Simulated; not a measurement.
# What a change of settings does to a run on NaHg$_{2}$

The cell is COD entry 2310236, as deposited and not checked against the literature; nothing was relaxed.

First run: DFT, PBE, PAW with the program's default frozen-core files, scalar-relativistic.

Command: `dft run input.yaml --threads 1 --pin off --max-ram 3072MiB --backend cpu --events-out ev --progress --plain --runs-dir out` The run took about 24 s on 1 thread of a shared machine.

```yaml
crystal:
  lattice:
    - [5.0289992398, 0.0, 0.0]
    - [-2.5144996199, 4.3552410973, 0.0]
    - [0.0, 0.0, 3.2304]
  atoms:
    - { symbol: Na, position: [0.0, 0.0, 0.0] }
    - { symbol: Hg, position: [0.3333333333, 0.6666666667, 0.5] }
    - { symbol: Hg, position: [0.6666666667, 0.3333333333, 0.5] }
kpoints:
  mp_grid: { grid: [8, 8, 10] }
  band_path:
    path:
      - [0.0, 0.0, 0.0]
      - [0.5, 0.0, 0.0]
      - [0.3333333333, 0.3333333333, 0.0]
      - [0.0, 0.0, 0.0]
      - [0.0, 0.0, 0.5]
      - [0.5, 0.0, 0.5]
      - [0.3333333333, 0.3333333333, 0.5]
      - [0.0, 0.0, 0.5]
      - [0.5, 0.0, 0.5]
    npoints: 8
scf:
  occupations: { method: fermi_dirac, width: 0.05 }
hamiltonian:
  xc: pbe
  pseudopotentials: { kind: paw }
output:
  forces: true
  stress: true
  eigenvalues: true
  efg: { contact_densities: true }
  populations: true
  bader: true
  dos: { projected: true, de: 0.2, e_range: [-14, 8] }
  write_density: true
  write_potential: true
  elf: true
  volumetric_format: npy
```

Result: converged; pressure 2.84 GPa; 6 SCF iterations.

No spin–orbit coupling, which matters for the heavy atoms here.

The input is then changed:

```diff
@@ -23,5 +23,5 @@
     npoints: 8
 scf:
-  occupations: { method: fermi_dirac, width: 0.05 }
+  occupations: { method: cold, width: 0.15 }
 hamiltonian:
   xc: pbe
@@ -33,9 +33,3 @@
   efg: { contact_densities: true }
   populations: true
-  bader: true
-  dos: { projected: true, de: 0.2, e_range: [-14, 8] }
-  write_density: true
-  write_potential: true
-  elf: true
-  volumetric_format: npy
```

Q: Predict the outcome of the changed run.

A: It converged; energy at zero smearing -0.1 meV/atom from the first run; pressure 2.83 GPa; 6 SCF iterations.
